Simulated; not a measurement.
Trial inputs on KF

The reference input for the program (plane-wave DFT with PAW):

```yaml
crystal:
  lattice:
    - [0.0, 2.654413405, 2.654413405]
    - [2.654413405, 0.0, 2.654413405]
    - [2.654413405, 2.654413405, 0.0]
  atoms:
    - { symbol: K, position: [0.0, 0.0, 0.0] }
    - { symbol: F, position: [0.5, 0.5, 0.5] }
basis:
  ecutwfc: 420
kpoints:
  mp_grid: { grid: [8, 8, 8] }
hamiltonian:
  xc: pbe
scf:
  occupations: { method: gaussian, width: 0.1 }
output:
  forces: true
  stress: true
  eigenvalues: true
```

Command:

```bash
dft run input.yaml --threads 1 --pin off --max-ram 2048MiB --backend cpu --events-out ev --progress --plain --runs-dir out
```

The run converges in 7 SCF iterations on 29 irreducible k-points: pressure 2.11 GPa, gap on the sampled k-points 6.29 eV. It ran for 1.8 s on 1 thread of Arm Neoverse N1, on a shared host, peak memory 0.32 GiB.

The inputs are trials, many of them unsound on purpose. Their numbers show the effect of the settings and aren't properties of the material. Each trial's input is given as a difference from the reference's; energies are extrapolated to zero smearing where there is one, and pressure is positive in compression. Charged cells sit in a uniform background, and their pressures hang on that convention.

Trial 1 (volume scaled):

```diff
 crystal:
   lattice:
-    - [0.0, 2.654413405, 2.654413405]
-    - [2.654413405, 0.0, 2.654413405]
-    - [2.654413405, 2.654413405, 0.0]
+    - [0.0, 2.5281711789, 2.5281711789]
+    - [2.5281711789, 0.0, 2.5281711789]
+    - [2.5281711789, 2.5281711789, 0.0]
 hamiltonian:
-  xc: pbe
+  xc: pw92
+  hubbard: { sites: [{ species: F, l: p, u_eff: 4.6 }] }
 scf:
-  occupations: { method: gaussian, width: 0.1 }
+  occupations: { method: methfessel_paxton, width: "0.02 Ry" }
+  algorithm: direct_min
+  convergence: { dr2_threshold: "1e-6 eV" }
+  max_iter: 59
 output:
+  dos: {}
```

The run converges in 8 SCF iterations on 29 irreducible k-points: pressure 2.83 GPa, gap on the sampled k-points 8.48 eV. It took 4.6 s. It warns that the SCF threshold is loose for the forces; that the SCF threshold is loose for the stress. Under a U the state reached may not be the lowest.

Trial 2:

```diff
 crystal:
   atoms:
-    - { symbol: F, position: [0.5, 0.5, 0.5] }
+    - { symbol: F, position: [0.5, 0.5, 0.5], spin: -2.0 }
 scf:
-  occupations: { method: gaussian, width: 0.1 }
+  occupations: { method: fixed }
+  lower_state_search: "off"
+  max_iter: 15
+  convergence: { dr2_threshold: "1e-22 eV" }
 output:
+  populations: true
+  optics: { e_range: [0, 10], sigma: 0.2 }
+magnetization:
+  spin_polarized: true
```

The program refuses the input:

```text
Error: inconsistent input (scf.occupations.method, magnetization): a σ = 0 step fill (method: fixed, or a smearing width below the step floor) with no hard lock on the total moment puts the same N_el/2 bands in each spin channel, which gives a total moment of zero, but the starting moments sum to -2.0000 μB …
```

Next try, with these keys changed back:

```diff
 scf:
-  occupations: { method: fixed }
+  occupations: { method: gaussian, width: 0.1 }
```

The run stops unconverged after 15 SCF iterations:

```text
Error: did not converge after 15 iterations: dr2 = 9.18e-15 (threshold 1.00e-22), under the density mixer `msr1`, which `scf.mixing.algorithm: auto` chose by the deck's other keys (type `scf.mixing.algorithm: msr1` to keep it); raise `scf.max_iter`, which need not help a stalled SCF …
```

Next try, with these keys changed back:

```diff
 scf:
-  max_iter: 15
-  convergence: { dr2_threshold: "1e-22 eV" }
+  max_iter: 62
```

The run converges in 14 SCF iterations on 29 irreducible k-points: the reference's energy to 0.01 meV per atom, pressure 2.11 GPa, gap on the sampled k-points 6.29 eV, cell moment 0.00 μB. It took 21 s. It warns that the starting moments were lost.

Trial 3 (volume scaled):

```diff
 crystal:
   lattice:
-    - [0.0, 2.654413405, 2.654413405]
-    - [2.654413405, 0.0, 2.654413405]
-    - [2.654413405, 2.654413405, 0.0]
+    - [0.0, 2.5844559176, 2.5844559176]
+    - [2.5844559176, 0.0, 2.5844559176]
+    - [2.5844559176, 2.5844559176, 0.0]
+total_charge: -2
 kpoints:
+  band_path: { path: [[0, 0, 0], [0.5, 0, 0], [0.5, 0.5, 0.5]], npoints: 4 }
 hamiltonian:
-  xc: pbe
+  xc: revpbe
+  dispersion: d3bjatm
 scf:
+  mixing: { preconditioner: none }
+  initial_density: { chi_scale: 0, normalization: atom }
+  max_iter: 100
```

The run converges in 8 SCF iterations on 29 irreducible k-points: pressure -12.49 GPa (with the neutralising background of the charged cell), no gap. It took 2.7 s.

Trial 4:

```diff
 basis:
+  xc_grid: 3
 output:
+  dos: {}
```

The run converges in 7 SCF iterations on 29 irreducible k-points: energy 0.01 meV per atom below the reference, pressure 2.11 GPa, gap on the sampled k-points 6.29 eV. It took 2.2 s.

Trial 5:

```diff
 basis:
-  ecutwfc: 420
+  ecutwfc: "13 Ha"
 kpoints:
-  mp_grid: { grid: [8, 8, 8] }
+  mp_grid: { kspacing: 0.42 }
 hamiltonian:
-  xc: pbe
+  xc: pw92
+  hubbard: { sites: [{ species: F, l: p, u_eff: 7.8 }] }
+  dispersion: d3bjatm
 scf:
+  mixing: { algorithm: broyden, preconditioner: ldos, q_tf: 1.5 }
+  initial_density: { chi_scale: 0, normalization: atom }
+  max_iter: 60
+magnetization:
+  spin_polarized: true
```

The program refuses the input:

```text
Error: inconsistent input (scf.mixing.q_tf, scf.mixing.preconditioner): is only consumed by preconditioner: auto | kerker | kerker_dos | resta | local_kerker
```

Next try, with these keys changed back:

```diff
 scf:
-  mixing: { algorithm: broyden, preconditioner: ldos, q_tf: 1.5 }
-  initial_density: { chi_scale: 0, normalization: atom }
```

The run converges in 10 SCF iterations on 10 irreducible k-points: pressure -4.64 GPa, gap on the sampled k-points 8.96 eV, cell moment 0.00 μB. It took 1.8 s. It warns that the cutoff lies under the recommended one, 420 eV for these potentials; that the dispersion damping is borrowed from another functional; that no starting moments were given.

Trial 6:

```diff
 hamiltonian:
-  xc: pbe
+  xc: lda
+  dispersion: d3bj
 scf:
+  eigensolver: { kind: davidson }
+  max_iter: 50
+dielectric:
+  field_mesh: kpoints
```

The program refuses the input:

```text
Error: dielectric: with output.stress: true / relax.cell: / md.ensemble: npt_langevin / elastic: — a dielectric run assembles no stress — the request is not carried onto its reference SCF, so the run would end without the tensor the deck asked for; drop the stress request and compute the stress in a separate scf run of the same crystal
```

Next try, with these keys changed back:

```diff
-dielectric:
-  field_mesh: kpoints
```

The run converges in 6 SCF iterations on 29 irreducible k-points: pressure -4.36 GPa, gap on the sampled k-points 5.91 eV. It took 2.3 s. It warns that the dispersion damping is borrowed from another functional.

Trial 7 (volume scaled):

```diff
 crystal:
   lattice:
-    - [0.0, 2.654413405, 2.654413405]
-    - [2.654413405, 0.0, 2.654413405]
-    - [2.654413405, 2.654413405, 0.0]
+    - [0.0, 2.7317695589, 2.7317695589]
+    - [2.7317695589, 0.0, 2.7317695589]
+    - [2.7317695589, 2.7317695589, 0.0]
+total_charge: 1
 hamiltonian:
-  xc: pbe
+  xc: rpbe
+  hubbard: { sites: [{ species: F, l: p, u_eff: 3.0 }] }
+  dispersion: d3bj
 scf:
+  n_extra_bands: 5
 output:
+  dos: { projected: true }
```

The run converges in 8 SCF iterations on 29 irreducible k-points: pressure 10.38 GPa (with the neutralising background of the charged cell), no gap. It took 3.8 s. It warns that the count of filled bands differs between k-points.

Trial 8:

```diff
 kpoints:
-  mp_grid: { grid: [8, 8, 8] }
+  mp_grid: { grid: [1, 6, 7] }
+  band_path: { path: [[0, 0, 0], [0.5, 0, 0], [0.5, 0.5, 0.5]], npoints: 4 }
 hamiltonian:
-  xc: pbe
+  xc: pbe0
```

The run converges in 11 SCF iterations on 22 irreducible k-points: pressure 2.93 GPa, gap on the sampled k-points 9.04 eV. It took 41 s. It warns that the threshold of exact exchange is loose for the stress; that the SCF threshold is loose for the stress; that the mesh lowers the symmetry.

Trial 9:

```diff
 crystal:
   atoms:
-    - { symbol: K, position: [0.0, 0.0, 0.0] }
+    - { symbol: K, position: [0.0094182767, -0.0094182767, 0.0094182767] }
+total_charge: -2
 basis:
-  ecutwfc: 420
+  ecutwfc: 40
 hamiltonian:
-  xc: pbe
+  xc: pw92
+  hubbard: { sites: [{ species: F, l: p, u_eff: 3.5 }], projectors: atomic }
 scf:
-  occupations: { method: gaussian, width: 0.1 }
+  occupations: { method: fermi_dirac }
+  n_extra_bands: 12
+  mixing: { beta: 0.099 }
+  convergence: { dr2_threshold: "1e-11 eV" }
+  max_iter: 54
```

The program refuses the input:

```text
Error: inconsistent input (scf.n_extra_bands, basis.ecutwfc, kpoints): n_bands = 21 exceeds the smallest per-k basis n_pw = 15 (k-point 0, counted from 0 among those solved) — raise basis.ecutwfc or lower scf.n_extra_bands
```

Trial 10 (volume scaled):

```diff
 crystal:
   lattice:
-    - [0.0, 2.654413405, 2.654413405]
-    - [2.654413405, 0.0, 2.654413405]
-    - [2.654413405, 2.654413405, 0.0]
+    - [0.0, 2.7970303735, 2.7970303735]
+    - [2.7970303735, 0.0, 2.7970303735]
+    - [2.7970303735, 2.7970303735, 0.0]
 hamiltonian:
+  dispersion: none
 scf:
-  occupations: { method: gaussian, width: 0.1 }
+  occupations: { method: fixed }
+  algorithm: density_mixing
+  max_iter: 66
```

The run converges in 7 SCF iterations on 29 irreducible k-points: pressure -2.18 GPa, gap on the sampled k-points 5.51 eV. It took 1.9 s.

Trial 11:

```diff
 kpoints:
-  mp_grid: { grid: [8, 8, 8] }
+  mp_grid: { grid: [6, 8, 5] }
 hamiltonian:
-  xc: pbe
+  xc: pbesol
 scf:
+  mixing: { algorithm: msr1 }
+  initial_density: { chi_scale: 0, normalization: atom }
+  max_iter: 79
```

The run converges in 8 SCF iterations on 122 irreducible k-points: pressure -0.05 GPa, gap on the sampled k-points 6.15 eV. It took 6.5 s. It warns that the mesh lowers the symmetry.

Trial 12 (volume scaled):

```diff
 crystal:
   lattice:
-    - [0.0, 2.654413405, 2.654413405]
-    - [2.654413405, 0.0, 2.654413405]
-    - [2.654413405, 2.654413405, 0.0]
+    - [0.0, 2.6029897592, 2.6029897592]
+    - [2.6029897592, 0.0, 2.6029897592]
+    - [2.6029897592, 2.6029897592, 0.0]
   atoms:
-    - { symbol: K, position: [0.0, 0.0, 0.0] }
+    - { symbol: K, position: [0.0, 0.0, 0.0], spin: 3.0 }
 basis:
+  ecutrho_ratio: 6
 hamiltonian:
-  xc: pbe
+  xc: pbesol
+  dispersion: d3bjatm
 scf:
-  occupations: { method: gaussian, width: 0.1 }
+  occupations: { method: gaussian, width: 0.73 }
+  lower_state_search: "off"
 output:
+  populations: true
+magnetization:
+  spin_polarized: true
```

The run converges in 13 SCF iterations on 29 irreducible k-points: pressure 0.70 GPa, gap on the sampled k-points 6.46 eV, cell moment 0.00 μB. It took 6.4 s. It warns that the starting moments were lost.